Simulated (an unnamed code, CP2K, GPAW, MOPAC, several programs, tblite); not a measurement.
## LiC (Immm) from semi-empirical methods to plane-wave DFT

A 4-atom cell of LiC (Immm) from a materials database, relaxed with r2SCAN in the unnamed code, was computed with several methods. It is orthorhombic, Immm (No. 71); a = 3.611 Å, b = 4.822 Å, c = 5.358 Å in the conventional setting, 11.66 Å³ an atom. Li has 6 C at 2.20–2.37 Å; C has 1 C at 1.25 Å and 6 Li at 2.20–2.37 Å. The values are computed, spin-unpolarised, and not measurements.

```cif
data_structure
_symmetry_space_group_name_H-M 'P 1'
_symmetry_Int_Tables_number 1
_cell_length_a 4.0310
_cell_length_b 4.0310
_cell_length_c 4.0310
_cell_angle_alpha 126.784
_cell_angle_beta 106.530
_cell_angle_gamma 96.701
_cell_volume 46.64
loop_
_atom_site_label
_atom_site_type_symbol
_atom_site_fract_x
_atom_site_fract_y
_atom_site_fract_z
_atom_site_occupancy
Li1 Li 0.73875 0.23875 0.50000 1
Li2 Li 0.26125 0.76125 0.50000 1
C1 C 0.87045 0.00000 0.87045 1
C2 C 0.12955 0.00000 0.12955 1
```

Gaps and times are for a single point on this cell; volume and bulk modulus come from each method's own relaxation or energy curve at fixed shape, which is too stiff where a cell has free coordinates or axes. Times are rough, from shared hosts (Arm Neoverse V2), and each method has its own mesh and cell size. A double dagger marks a value from a curve with shape and coordinates held. PM6 (MOPAC), PM7 (MOPAC), GFN1-xTB (tblite) treat a cluster of cells at its zone centre, which samples few k points: where these miss a band edge, the gap comes out too large for that reason alone. Gaps from k meshes are read at a limited set of points (mesh, symmetry points, PBE's band edges), so each method's own least gap may be somewhat smaller. xTB and the PM methods were fitted mostly to molecules, and can miss a solid's gap by electronvolts. Minimal bases can be far off for gaps. GLLB-SC's gap includes the derivative discontinuity. d marks a direct gap, i an indirect one (no mark: not told apart), a dash a value that wasn't computed or didn't pass its checks.

```
                              method              kind  gap (eV)  own volume (Å³/atom)  bulk modulus (GPa)  atoms computed  processor time
light PBE (260 eV and a coarse mesh)  light plane-wave    3.27 i                     –                   –               4          0.69 s
                         PM7 (MOPAC)    semi-empirical     10.61                11.62‡                111‡              96               –
                         PM6 (MOPAC)    semi-empirical     10.52                     –                   –              96               –
                                 PBE         semilocal    3.33 i                 11.76                 80‡               4           3.4 s
                   GFN1-xTB (tblite)     tight binding      4.12                12.25‡                 79‡              96               –
                              r2SCAN         semilocal    3.76 i                 11.66                 83‡               4           9.4 s
              PBE/single zeta (GPAW)       small basis    4.27 i                     –                   –               4               –
                      GLLB-SC (GPAW)   model potential         –                     –                   –               4               –
                      PBE/SZV (CP2K)       small basis    3.58 i                11.96‡                 89‡               4               –
                     PBE/DZVP (CP2K)       small basis    3.26 i                11.75‡                 83‡               4               –
```

Against r2SCAN (3.76 eV) and with closed or daggered gaps left aside, the nearest gap at the points sampled is that of PBE/SZV (CP2K) (-0.18 eV) and the farthest that of PM7 (MOPAC) (+6.85 eV). r2SCAN is only a yardstick of convenience: semilocal gaps usually lie below measured ones, which GLLB-SC and hybrids aim to mend.

Volumes against r2SCAN's: PBE +0.9 %.

Runs without a result: GFN2-xTB (tblite) (single point).
